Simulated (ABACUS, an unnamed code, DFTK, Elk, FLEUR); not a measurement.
Fitting the PBEsol energy curve of LaP

```cif
data_structure
_symmetry_space_group_name_H-M 'Fm-3m'
_symmetry_Int_Tables_number 225
_cell_length_a 6.0250
_cell_length_b 6.0250
_cell_length_c 6.0250
_cell_angle_alpha 90.000
_cell_angle_beta 90.000
_cell_angle_gamma 90.000
_cell_volume 218.71
loop_
_atom_site_label
_atom_site_type_symbol
_atom_site_symmetry_multiplicity
_atom_site_Wyckoff_symbol
_atom_site_fract_x
_atom_site_fract_y
_atom_site_fract_z
_atom_site_occupancy
La1 La 4 a 0.00000 0.00000 0.00000 1
P1 P 4 b 0.50000 0.00000 0.00000 1
```

The cell was scaled at fixed shape and fractions and run with Elk, all-electron APW+lo, large basis; PBEsol, k mesh 8 × 8 × 8 on the cell of 2 atoms, fermi-dirac occupations of 0.05 eV, no spin polarisation, no spin-orbit coupling. Energies are those that the program minimises, any entropy of the smearing included. For a metal such a mesh isn't converged to the digits shown.

| V (Å³/atom) | energy over the lowest row (meV/atom) |
| --- | --- |
| 25.6986 | 10.01 |
| 26.2454 | 2.08 |
| 26.7921 | 0.00 |
| 27.3389 | 3.23 |
| 27.8857 | ? |
| 28.4325 | 23.66 |
| 28.9792 | 40.02 |

Question: Fit the third-order Birch-Murnaghan form, give V0, B0 and B′, and predict the energy left open.

Answer: With y = (V0/V)^(2/3), E = E0 + (9 V0 B0/16) [(y - 1)³ B′ + (y - 1)² (6 - 4y)]. Least squares through the rows shown give V0 = 26.7245 Å³/atom, E0 = -0.04 meV, B0 = 76.82 GPa (1 eV/Å³ = 160.218 GPa) and B′ = 3.79, with a largest miss of 0.01 meV. At V = 27.8857 the form with these constants gives 11.26 meV; the run gave 11.26 meV an atom. Other set-ups at this level, from all their volumes (Å³/atom, GPa): ABACUS, PseudoDojo NC SR 0.4.1 PBEsol standard, plane waves: V0 26.676, B0 76.92; DFTK, PseudoDojo SR PBEsol 0.4.1 standard (PBEsol): V0 26.676, B0 76.88; FLEUR, all-electron, FLAPW: V0 26.726, B0 76.86; the unnamed code, all-electron LAPW, scalar-relativistic: V0 26.720, B0 76.86.

Wall times with 2 atoms in the input, where recorded: PBEsol equation of state in the unnamed code, 19 s on 2 threads. The hosts were shared with other jobs. The unnamed code was a development build.
